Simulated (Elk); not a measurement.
# Band structure of LaP

```
La P
1.0
     0.00000    3.03325    3.03325
     3.03325    0.00000    3.03325
     3.03325    3.03325    0.00000
La P
1 1
Direct
  0.00000 0.00000 0.00000
  0.50000 0.50000 0.50000
```

Atom numbers follow the list: La1, P2.

Structure from Materials Project entry mp-2384 (possibly hypothetical), not relaxed further.

No spin–orbit coupling, which matters for the heavy atoms here.

Method: Elk 11.2.3 with local patches, DFT, PBE, all-electron APW+lo, Dirac cores, scalar-relativistic bands.

Settings: a Γ-centred 8×8×8 k mesh, Fermi–Dirac smearing of 0.0272 eV, R·Kmax = 8 on the mean sphere radius, lmax = 10, no spin polarisation; local orbitals for empty d or f shells were added to the species files; no run of a second program bears this one out, and levels, gaps and moments can depend on Elk's basis and start.

Points in fractions of the reciprocal vectors of this cell: Γ (0, 0, 0), X (0.5, 0, 0.5), U (0.625, 0.25, 0.625), K (0.375, 0.375, 0.75), L (0.5, 0.5, 0.5), W (0.5, 0.25, 0.75). The path runs Γ–X–U–K–Γ–L–W–X. Energies are in eV from the Fermi level; (×n) counts levels within 4 meV of each other, which need not be degenerate by symmetry.

(1) List the levels at W between -5 and 5 eV.

(2) List the levels at L between -5 and 5 eV.

(3) List the levels at K between -5 and 5 eV.

(4) What is the band gap?

Answers

(1) -1.66, -1.01 (×2), 2.16 (×2), 2.86 (×2), 2.92, 2.99, 3.03, 3.94 (×2).

(2) -3.02, -1.65 (×2), 2.41, 2.67 (×2), 2.93 (×2), 3.02, 3.08, 4.49 (×2), 4.75.

(3) -1.60, -1.03, -0.93, 1.36, 2.72, 2.73, 2.88, 2.91, 3.00, 3.07, 3.48, 4.91.

(4) None at this level of theory (metallic, semimetallic, or a small gap that the functional closes).

Time and hardware: the Elk run behind this (2 atoms in its input) took 82 s of wall time on one thread of Arm Neoverse N1. The command was `OMP_NUM_THREADS=1 elk`. The host was shared, so the time is rough.
